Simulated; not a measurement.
Write the native input for the program that does the following.

- Task: relaxation of cell and atoms
- Functional: LDA
- Potentials or basis: built-in PAW
- Cutoff: 420 eV (not typed: the program's choice for these potentials)
- k mesh: 5 × 5 × 3
- Occupations: fermi-dirac, width 0.05 eV
- Spin: no spin polarisation
- Hubbard terms: Zr d U = 6 eV
- Hubbard projectors: ortho-atomic (the default)
- Double counting: fll (the default)

ZrSnTe:

```
Te Sn Zr
1.0
     4.09708    0.00000    0.00000
     0.00000    4.09708    0.00000
     0.00000    0.00000    8.78584
Te Sn Zr
2 2 2
Direct
  0.00000 0.50000 0.38059
  0.50000 0.00000 0.61941
  0.50000 0.50000 0.00000
  0.00000 0.00000 0.00000
  0.00000 0.50000 0.73643
  0.50000 0.00000 0.26357
```

The cell comes from a database or a generator and needn't be the stable form of this composition.

One way to write it, as run:

input.yaml

```yaml
crystal:
  lattice:
    - [4.09707926, 0.0, 0.0]
    - [0.0, 4.09707926, 0.0]
    - [0.0, 0.0, 8.78583658]
  atoms:
    - { symbol: Te, position: [0.0, 0.5, 0.38058654] }
    - { symbol: Te, position: [0.5, 0.0, 0.61941346] }
    - { symbol: Sn, position: [0.5, 0.5, 0.0] }
    - { symbol: Sn, position: [0.0, 0.0, 0.0] }
    - { symbol: Zr, position: [0.0, 0.5, 0.73643463] }
    - { symbol: Zr, position: [0.5, 0.0, 0.26356537] }
hamiltonian:
  xc: lda
  pseudopotentials: { kind: paw }
  hubbard: { sites: [{ species: Zr, l: d, u_eff: 6.0 }] }
kpoints:
  mp_grid: { grid: [5, 5, 3] }
scf:
  occupations: { method: fermi_dirac, width: 0.05 }
output:
  forces: true
  stress: true
  eigenvalues: true
  write_density: true
  write_potential: true
  elf: true
  volumetric_format: npy
relax:
  f_tol: 0.01
  max_steps: 40
  cell: { stress_tol: 0.05 }
```

Potentials or basis: built-in PAW.

Command:

```bash
$ dft run input.yaml --threads 2 --pin off --max-ram 5632MiB --backend cpu --events-out ev --progress --plain --runs-dir out
```

Results of the run:

```json
{
  "Relaxed volume": "24.49 Å³/atom",
  "Relaxed cell": "a = 4.101 Å, b = 4.101 Å, c = 8.738 Å, α = 90.00°, β = 90.00°, γ = 90.00°",
  "Space group after relaxing (to 0.05 Å)": "P4/nmm (No. 129)",
  "Energy gained by relaxing": "1.2 meV/atom",
  "Ionic steps": "5",
  "Pressure after relaxing": "0.0 GPa",
  "Band gap on the k mesh": "0.33 eV, indirect (least direct gap 0.58 eV)"
}
```

Caveat: odd divisions of the mesh miss points on the zone boundary, where band edges often lie, so the gap on the mesh can be too wide; the plane-wave basis is chosen anew once the cell has moved, so the energies of steps on either side of that aren't comparable; spin-orbit coupling is left out, which moves the levels of the heavy elements; the PAW data sets come from PBE, with cores solved anew for the run's functional, which leaves a small shift of forces and pressure; the U is typed as a test and isn't derived for this compound.

It took 26 s on 2 threads of Arm Neoverse V1 (shared host), peak memory 0.55 GiB.
